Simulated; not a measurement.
**YbInCu₄: projected DOS by orbital**

```
CELL_PARAMETERS angstrom
0.00000 3.57875 3.57875
3.57875 0.00000 3.57875
3.57875 3.57875 0.00000
ATOMIC_POSITIONS crystal
Yb 0.75000 0.75000 0.75000
In 0.00000 0.00000 0.00000
Cu 0.37460 0.87620 0.37460
Cu 0.37460 0.37460 0.87620
Cu 0.37460 0.37460 0.37460
Cu 0.87620 0.37460 0.37460
```

Atom numbers follow the list: Yb1, In2, Cu3, Cu4, Cu5, Cu6.

The cell is COD entry 1527667, as deposited and not checked against the literature; nothing was relaxed.

Semilocal functionals without a Hubbard term describe localised f shells poorly; where the shell is localised, the real material differs.

Spin–orbit coupling is left out, though it moves levels of the heavy atoms by tenths of an eV or more.

Computed with DFT, PBE, all-electron LAPW, scalar-relativistic.

Sampling and basis: a Γ-centred 7×7×7 k mesh, Fermi–Dirac smearing of 0.05 eV, basis error target 1 meV/atom, no spin polarisation.

States per eV for one atom of each kind, in 0.4 eV bins named by their centres, from the Fermi level, projected on a minimal set of Löwdin-orthogonalised atomic shells; orbitals are real harmonics on the Cartesian axes, equal curves share a column, and empty bins are left out, as is all above 8.6 eV, near the top of the computed bands.

Yb1 4f:

```
# E all fz3 fxz2=fyz2 fz(x2-y2) fxyz fx(x2-3y2)=fy(3x2-y2)
-4.3 0.01 0.00 0.00 0.00 0.00 0.00
-3.9 0.03 0.00 0.00 0.00 0.01 0.00
-3.5 0.05 0.01 0.01 0.01 0.00 0.01
-3.1 0.04 0.01 0.01 0.00 0.01 0.01
-2.7 0.05 0.01 0.01 0.01 0.00 0.01
-2.3 0.07 0.01 0.01 0.01 0.00 0.01
-1.9 0.06 0.01 0.01 0.01 0.01 0.01
-1.5 0.11 0.02 0.01 0.00 0.02 0.02
-1.1 0.28 0.04 0.04 0.04 0.04 0.04
-0.7 2.41 0.25 0.40 0.49 0.19 0.34
-0.3 30.26 4.41 4.27 4.18 4.49 4.32
0.1 1.47 0.19 0.22 0.23 0.19 0.21
0.5 0.01 0.00 0.00 0.00 0.00 0.00
1.3 0.02 0.00 0.00 0.00 0.00 0.00
1.7 0.04 0.01 0.01 0.01 0.00 0.01
2.1 0.02 0.00 0.00 0.00 0.01 0.00
2.5 0.01 0.00 0.00 0.00 0.00 0.00
2.9 0.01 0.00 0.00 0.00 0.00 0.00
3.3 0.01 0.00 0.00 0.00 0.00 0.00
```

Yb1 5d:

```
# E all dz2=dx2-y2 dxz=dyz=dxy
-8.7 0.01 0.00 0.00
-8.3 0.03 0.00 0.01
-7.9 0.06 0.01 0.01
-7.5 0.11 0.01 0.03
-7.1 0.20 0.02 0.05
-6.7 0.19 0.01 0.05
-6.3 0.05 0.00 0.01
-5.9 0.39 0.07 0.08
-5.5 0.32 0.04 0.08
-5.1 0.25 0.03 0.07
-4.7 0.30 0.07 0.05
-4.3 0.41 0.09 0.08
-3.9 0.39 0.09 0.07
-3.5 0.24 0.04 0.05
-3.1 0.43 0.11 0.07
-2.7 0.50 0.12 0.09
-2.3 0.28 0.06 0.05
-1.9 0.40 0.05 0.10
-1.5 0.16 0.04 0.03
-1.1 0.19 0.03 0.04
-0.7 0.66 0.14 0.12
-0.3 0.37 0.09 0.07
0.1 0.45 0.06 0.11
0.5 0.03 0.01 0.00
0.9 0.11 0.04 0.01
1.3 0.99 0.29 0.13
1.7 1.38 0.35 0.23
2.1 0.84 0.20 0.15
2.5 1.05 0.26 0.18
2.9 2.91 0.71 0.49
3.3 2.86 0.38 0.70
3.7 0.48 0.12 0.08
4.1 0.36 0.09 0.06
4.5 0.36 0.09 0.06
4.9 0.27 0.05 0.06
5.3 0.23 0.02 0.06
5.7 0.47 0.06 0.12
6.1 0.29 0.07 0.05
6.5 0.47 0.12 0.08
6.9 0.61 0.14 0.11
7.3 0.66 0.12 0.14
7.7 0.62 0.10 0.14
```

Cu3 3d:

```
# E all dz2=dx2-y2 dxz=dyz=dxy
-7.5 0.01 0.00 0.00
-7.1 0.02 0.01 0.00
-6.7 0.03 0.01 0.00
-6.3 0.01 0.00 0.00
-5.9 0.09 0.01 0.02
-5.5 0.12 0.02 0.03
-5.1 0.18 0.01 0.05
-4.7 0.17 0.03 0.03
-4.3 1.26 0.26 0.25
-3.9 2.27 0.58 0.37
-3.5 4.36 0.65 1.02
-3.1 3.67 0.71 0.75
-2.7 4.40 0.86 0.89
-2.3 4.69 1.13 0.81
-1.9 1.92 0.40 0.38
-1.5 0.35 0.06 0.08
-1.1 0.23 0.04 0.05
-0.7 0.35 0.06 0.07
-0.3 0.19 0.03 0.04
0.1 0.10 0.02 0.02
0.5 0.01 0.00 0.00
0.9 0.01 0.00 0.00
1.3 0.07 0.01 0.02
1.7 0.10 0.02 0.02
2.1 0.04 0.01 0.01
2.5 0.04 0.01 0.01
2.9 0.08 0.01 0.02
3.3 0.07 0.01 0.01
3.7 0.01 0.00 0.00
4.1 0.01 0.00 0.00
4.5 0.01 0.00 0.00
4.9 0.01 0.00 0.00
5.7 0.01 0.00 0.00
6.1 0.01 0.00 0.00
6.5 0.01 0.00 0.00
6.9 0.01 0.00 0.00
7.3 0.01 0.00 0.00
7.7 0.01 0.00 0.00
```

In2 5p:

```
# E all pz=px=py
-8.7 0.02 0.01
-8.3 0.03 0.01
-7.9 0.05 0.02
-7.5 0.06 0.02
-7.1 0.07 0.02
-6.7 0.04 0.01
-6.3 0.06 0.02
-5.9 0.35 0.12
-5.5 0.20 0.07
-5.1 0.16 0.05
-4.7 0.23 0.08
-4.3 0.58 0.19
-3.9 0.58 0.19
-3.5 0.59 0.20
-3.1 0.24 0.08
-2.7 0.23 0.08
-2.3 0.08 0.03
-1.9 0.11 0.04
-1.5 0.18 0.06
-1.1 0.45 0.15
-0.7 1.29 0.43
-0.3 0.55 0.18
0.1 0.84 0.28
0.5 0.05 0.02
0.9 0.07 0.02
1.3 0.20 0.07
1.7 0.36 0.12
2.1 0.31 0.10
2.5 0.22 0.07
2.9 0.64 0.21
3.3 0.38 0.13
3.7 0.05 0.02
4.1 0.05 0.02
4.5 0.05 0.02
4.9 0.07 0.02
5.3 0.10 0.03
5.7 0.41 0.14
6.1 0.39 0.13
6.5 0.36 0.12
6.9 0.35 0.12
7.3 0.41 0.14
7.7 0.43 0.14
```

Yb1 6s:

```
# E all
-9.1 0.02
-8.7 0.06
-8.3 0.07
-7.9 0.08
-7.5 0.09
-7.1 0.09
-6.7 0.03
-6.3 0.01
-5.9 0.05
-5.5 0.02
-5.1 0.03
-4.7 0.05
-4.3 0.24
-3.9 0.09
-3.5 0.06
-3.1 0.03
-2.7 0.03
-2.3 0.01
-1.9 0.02
-1.5 0.08
-1.1 0.16
-0.7 0.07
-0.3 0.03
0.1 0.11
0.5 0.04
0.9 0.09
1.3 0.26
1.7 0.23
2.1 0.12
2.5 0.12
2.9 0.13
3.3 0.04
3.7 0.02
4.1 0.02
4.5 0.02
4.9 0.02
5.3 0.03
5.7 0.11
6.1 0.03
6.5 0.08
6.9 0.27
7.3 0.15
7.7 0.37
```

In2 5s:

```
# E all
-9.1 0.02
-8.7 0.06
-8.3 0.10
-7.9 0.15
-7.5 0.25
-7.1 0.44
-6.7 0.47
-6.3 0.02
-5.9 0.18
-5.5 0.24
-5.1 0.13
-4.7 0.03
-4.3 0.03
-3.9 0.02
-3.5 0.02
-3.1 0.05
-2.7 0.06
-2.3 0.02
-1.9 0.27
-1.5 0.11
-1.1 0.06
-0.7 0.03
-0.3 0.01
0.1 0.04
1.3 0.04
1.7 0.18
2.1 0.15
2.5 0.15
2.9 0.10
3.3 0.07
3.7 0.07
4.1 0.09
4.5 0.10
4.9 0.11
5.3 0.13
5.7 0.26
6.1 0.09
6.5 0.09
6.9 0.11
7.3 0.03
7.7 0.13
```

Cu3 4s:

```
# E all
-9.1 0.01
-8.7 0.04
-8.3 0.06
-7.9 0.07
-7.5 0.09
-7.1 0.11
-6.7 0.07
-6.3 0.03
-5.9 0.17
-5.5 0.09
-5.1 0.10
-4.7 0.14
-4.3 0.15
-3.9 0.12
-3.5 0.07
-3.1 0.08
-2.7 0.10
-2.3 0.07
-1.9 0.04
-1.5 0.06
-1.1 0.06
-0.7 0.07
-0.3 0.05
0.1 0.06
0.9 0.01
1.3 0.08
1.7 0.19
2.1 0.08
2.5 0.08
2.9 0.14
3.3 0.16
3.7 0.05
4.1 0.04
4.5 0.04
4.9 0.03
5.3 0.03
5.7 0.14
6.1 0.13
6.5 0.19
6.9 0.16
7.3 0.15
7.7 0.25
```

Run time: the run behind this (6 atoms in its input) needed 2.9 min on 2 threads (processor not recorded). The program was a development build.
